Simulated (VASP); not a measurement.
Here is a VASP 6.6.1 calculation.

Contents of INCAR:

```
  ALGO = Fast
  EDIFF = 1E-7
  EDIFFG = -0.01
  ENCUT = 600
  IBRION = 2
  ISIF = 3
  ISMEAR = 0
  KPAR = 4
  LASPH = True
  LCHARG = False
  LREAL = False
  LWAVE = False
  NELM = 60
  NSW = 40
  PREC = Accurate
  SIGMA = 0.02
```

Contents of KPOINTS:

```
k-points
0
Gamma
  6 6 4
```

The input POSCAR:

```
SiO2
1.0
    4.9165578074      0.0000000000      0.0000000000
   -2.4582789037      4.2578639604      0.0000000000
    0.0000000000      0.0000000000      5.4316252501
Si O
3 6
Direct
    0.4687982300      0.0000000000      0.6666666667
    0.5312017700      0.5312017700      0.0000000000
    0.0000000000      0.4687982300      0.3333333333
    0.7314397900      0.1445383600      0.4521804000
    0.8554616400      0.5869014300      0.1188470667
    0.4130985700      0.2685602100      0.7855137333
    0.2685602100      0.4130985700      0.2144862667
    0.5869014300      0.8554616400      0.8811529333
    0.1445383600      0.7314397900      0.5478196000
```

Potentials or basis: VASP PAW LDA potentials, release 64 (Si, O).

Launch:

```console
$ cat potpaw_LDA.64/Si/POTCAR potpaw_LDA.64/O/POTCAR > POTCAR
$ mpirun -np 4 vasp_std > vasp.out
```

(1) Estimate the band gap on the k mesh.

(2) Estimate the relaxed cell.

(3) What does it give for the space group after relaxing (to 0.05 Å)?

## Answers

(1) 5.83 eV, indirect (least direct gap 6.12 eV).

(2) a = 4.860 Å, b = 4.860 Å, c = 5.358 Å, α = 90.00°, β = 90.00°, γ = 120.00°.

(3) P3_221 (No. 154).

The LDA cell relaxation behind this (9 atoms in its input) took 5.5 min on 4 MPI ranks of Intel Xeon Platinum 8259CL (Skylake/Cascade Lake). The host was shared with other jobs, which can slow a run.
